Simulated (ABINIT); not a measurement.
# InBi (P4/nmm) in ABINIT: phonons with LDA

Aim: the phonons of InBi with LDA.

Program: ABINIT 10.8.3 (patched build). These are calculated values, not measurements. Logs are shortened: lines on timing, memory, paths and dates and some standing lists are left out, and cuts for length are marked. The log counts tension as positive stress, the text compression.

**1. The undisturbed crystal**

The structure is tetragonal, space group P4/nmm (No. 129). Conventional cell: a = 4.959 Å, b = 4.959 Å, c = 4.840 Å, α = 90.00°, β = 90.00°, γ = 90.00°. Bi (site symmetry 4mm) has 4 In at 3.12 Å as nearest neighbours. In (site symmetry -4m2) is surrounded by 4 Bi at 3.12 Å and 4 In at 3.51 Å.

**2. Phonons, LDA (cell relaxed at zero pressure by an earlier run)**

run.abi

```
ndtset 2

pp_dirpath "./"
pseudos "Bi.upf, In.upf"

acell 9.3100132781 9.3100132781 8.7841164438
rprim
     1.0000000000     0.0000000000     0.0000000000
     0.0000000000     1.0000000000     0.0000000000
     0.0000000000     0.0000000000     1.0000000000
ntypat 2
znucl 83 49
natom 4
typat 1 1 2 2
chkprim 0
chksymtnons 0
tolsym 1.0e-6
xred
            1/2            0.0   0.5976519700
            0.0            1/2   0.4023480300
            1/2            1/2            0.0
            0.0            0.0            0.0

ecut 35.0
ecutsm 0.5

ngkpt 6 6 6
nshiftk 1
shiftk 0.0 0.0 0.0

ixc 7

nband 38
occopt 3
tsmear 0.00499791

nstep 80

prteig 0
prtebands 0
prtwf 0
prtden 0
prtpot 0

kptopt1 1
tolvrs1 1.0e-15
prtwf1 1
tolwfr1 1.0e-14
nbdbuf1 4
nline1 6

rfphon2 1
rfatpol2 1 4
rfdir2 1 1 1
getwfk2 1
kptopt2 2
nqpt2 1
qpt2 0.0 0.0 0.0
tolvrs2 1.0e-8
```

mrgddb.in

```
merged_DDB
InBi
2
runo_DS1_DDB
runo_DS2_DDB
```

anaddb.abi

```
ddb_filepath "merged_DDB"
output_file "anaddb.abo"
outdata_prefix "ana"
asr 1
chneut 0
dipdip 0
dieflag 0
enunit 0
eivec 0
nph1l 1
qph1l 0.0 0.0 0.0 1.0
```

Potentials or basis: PseudoDojo NC SR LDA v0.4.1 standard.

Command:

```
$ mpirun --bind-to none -np 4 abinit run.abi > log 2>&1
$ mrgddb < mrgddb.in > mrgddb.log 2>&1
$ anaddb anaddb.abi > anaddb.log 2>&1
```

run.abo:

```text
.Version 10.8.3 of ABINIT
 DATASET    1 : space group P4/n m m (#129); Bravais tP (primitive tetrag.)
================================================================================
 Values of the parameters that define the memory need for DATASET  1.
     intxc =       0    ionmov =       0      iscf =       7    lmnmax =       6
     lnmax =       6     mgfft =      50  mpssoang =       3    mqgrid =    3001
     natom =       4  nloc_mem =       1    nspden =       1   nspinor =       1
    nsppol =       1      nsym =      16    n1xccc =    2501    ntypat =       2
    occopt =       3   xclevel =       1
       mpw =        7556          nfft =      120000          nkpt =          40
================================================================================
================================================================================

 DATASET    2 : space group P4/n m m (#129); Bravais tP (primitive tetrag.)
================================================================================
 Values of the parameters that define the memory need for DATASET  2 (RF).
     intxc =       0      iscf =       7    lmnmax =       6     lnmax =       6
     mgfft =      50  mpssoang =       3    mqgrid =    3001     natom =       4
  nloc_mem =       1    nspden =       1   nspinor =       1    nsppol =       1
      nsym =      16    n1xccc =    2501    ntypat =       2    occopt =       3
   xclevel =       1
      nfft =      120000          nkpt =         112
================================================================================
================================================================================

--------------------------------------------------------------------------------
------------- Echo of variables that govern the present computation ------------
--------------------------------------------------------------------------------
 -outvars: echo values of preprocessed input variables --------
            acell      9.3100132781E+00  9.3100132781E+00  8.7841164438E+00 Bohr
              amu      2.08980370E+02  1.14820000E+02
          chkprim           0
      chksymtnons           0
             ecut      3.50000000E+01 Hartree
           ecutsm      5.00000000E-01 Hartree
           getwfk1          0
           getwfk2          1
                       outvar_i_n : Printing only first  50 k-points.
              ixc           7
           jdtset        1    2
                       outvar_i_n : Printing only first  50 k-points.
           kptopt1          1
           kptopt2          2
         kptrlatt        6    0    0      0    6    0      0    0    6
          kptrlen      5.27046987E+01
            natom           4
            nband1         38
            nband2         38
           nbdbuf1          4
           nbdbuf2          2
           ndtset           2
            ngfft          50      50      48
[... 257 lines left out ...]
 R(3)=  0.0000000  0.0000000  8.7841164  G(3)=  0.0000000  0.0000000  0.1138418
 Unit cell volume ucvol=  7.6137513E+02 bohr^3
 Angles (23,13,12)=  9.00000000E+01  9.00000000E+01  9.00000000E+01 degrees
 setup1 : take into account q-point for computing boxcut.

 getcut: wavevector=  0.0000  0.0000  0.0000  ngfft=  50  50  48
         ecut(hartree)=     35.000   => boxcut(ratio)=   2.01660
--------------------------------------------------------------------------------

 ==>  initialize data related to q vector <==

 The list of irreducible perturbations for this q vector is:
    1)    idir= 1    ipert=   1
    2)    idir= 3    ipert=   1
    3)    idir= 1    ipert=   3
    4)    idir= 3    ipert=   3

================================================================================
[... 209 lines left out ...]
 2DEtotal=    0.2644017704E+01 Ha. Also 2DEtotal=    0.719473869810E+02 eV
    (2DErelax=   -1.9957926618E+04 Ha. 2DEnonrelax=    1.9960570636E+04 Ha)
    (  non-var. 2DEtotal :    2.6440223907E+00 Ha)

================================================================================

 ---- first-order wavefunction calculations are completed ----

 ==> Compute Derivative Database <==

  Dynamical matrix, in cartesian coordinates,
   if specified in the inputs, asr has been imposed
     j1       j2             matrix element
  dir pert dir pert     real part    imaginary part

   1    1   1    1         0.0267621330        -0.0000000000
   1    1   1    2        -0.0109718319         0.0000000000
   1    1   1    3         0.0057413565         0.0000000000
   1    1   1    4        -0.0215316576         0.0000000000
[... 51 lines left out ...]
   3    4   3    1        -0.0196658324        -0.0000000000
   3    4   3    2        -0.0196658324        -0.0000000000
   3    4   3    3         0.0050439150         0.0000000000
   3    4   3    4         0.0342877497         0.0000000000

  Phonon wavevector (reduced coordinates) :  0.00000  0.00000  0.00000
 Phonon energies in Hartree :
   0.000000E+00  0.000000E+00  0.000000E+00  1.820521E-04  1.820521E-04
   2.905419E-04  3.418973E-04  3.418973E-04  3.737906E-04  4.904985E-04
   4.904985E-04  5.395958E-04
 Phonon frequencies in cm-1    :
   0.000000E+00  0.000000E+00  0.000000E+00  3.995581E+01  3.995581E+01
   6.376657E+01  7.503778E+01  7.503778E+01  8.203755E+01  1.076520E+02
   1.076520E+02  1.184276E+02

== END DATASET(S) ==============================================================
================================================================================

 -outvars: echo values of variables after computation  --------
            acell      9.3100132781E+00  9.3100132781E+00  8.7841164438E+00 Bohr
           etotal1    -2.9634297272E+02
           etotal2     2.6440177039E+00
            fcart1    -1.4100021245E-31 -0.0000000000E+00  2.4369828466E-04
                       4.7000070816E-32 -0.0000000000E+00 -2.4369828466E-04
                       4.7000070816E-32 -0.0000000000E+00  1.3552527156E-20
                       4.7000070816E-32 -0.0000000000E+00  1.3552527156E-20
            fcart2     0.0000000000E+00  0.0000000000E+00  0.0000000000E+00
                       0.0000000000E+00  0.0000000000E+00  0.0000000000E+00
                       0.0000000000E+00  0.0000000000E+00  0.0000000000E+00
                       0.0000000000E+00  0.0000000000E+00  0.0000000000E+00
           strten1     1.5430774142E-05  1.5430774142E-05 -1.9792267774E-05
                       0.0000000000E+00  0.0000000000E+00  0.0000000000E+00
           strten2     0.0000000000E+00  0.0000000000E+00  0.0000000000E+00
                       0.0000000000E+00  0.0000000000E+00  0.0000000000E+00
           xangst      2.4633234283E+00  0.0000000000E+00  2.7780980669E+00
                       0.0000000000E+00  2.4633234283E+00  1.8702561699E+00
                       2.4633234283E+00  2.4633234283E+00  0.0000000000E+00
                       0.0000000000E+00  0.0000000000E+00  0.0000000000E+00
             xred      5.0000000000E-01  0.0000000000E+00  5.9765197000E-01
                       0.0000000000E+00  5.0000000000E-01  4.0234803000E-01
                       5.0000000000E-01  5.0000000000E-01  0.0000000000E+00
                       0.0000000000E+00  0.0000000000E+00  0.0000000000E+00
 Calculation completed.
```

anaddb.abo:

```text
.Version 10.8.3 of ANADDB
================================================================================

 -outvars_anaddb: echo values of input variables ----------------------

[... 58 lines left out ...]
 Symmetry characters of vibration mode #  10
        degenerate with vibration mode #  11
  2.0  2.0 -0.0 -0.0 -2.0 -2.0  0.0  0.0 -0.0 -0.0  0.0  0.0  0.0  0.0 -0.0 -0.0
 Symmetry characters of vibration mode #  12
  1.0 -1.0 -1.0  1.0  1.0 -1.0 -1.0  1.0  1.0 -1.0 -1.0  1.0  1.0 -1.0 -1.0  1.0

================================================================================

 anaddb : the run completed successfully.
```

Wall time 13 min (4 MPI ranks of Arm Neoverse V2, shared host); peak memory 1.4 GiB.

What came out:

- Free energy: -8063.9031 eV
- Pressure: -0.1 GPa
- Largest force: 0.013 eV/Å
- Band gap on the k mesh: none (metal or under the smearing width)
- Highest phonon frequency at Γ: 118 cm⁻¹

Forces on the atoms (eV/Å):
```
Bi   0.000  0.000  0.013
Bi   0.000  0.000 -0.013
In   0.000  0.000  0.000
In   0.000  0.000  0.000
```

Phonon frequencies in cm⁻¹ (negative: imaginary):
```csv
q point,frequencies
"(0.000, 0.000, 0.000)",0 0 0 40 40 64 75 75 82 108 108 118
```

Caveat: spin-orbit coupling is left out, which moves the levels of the heavy elements.
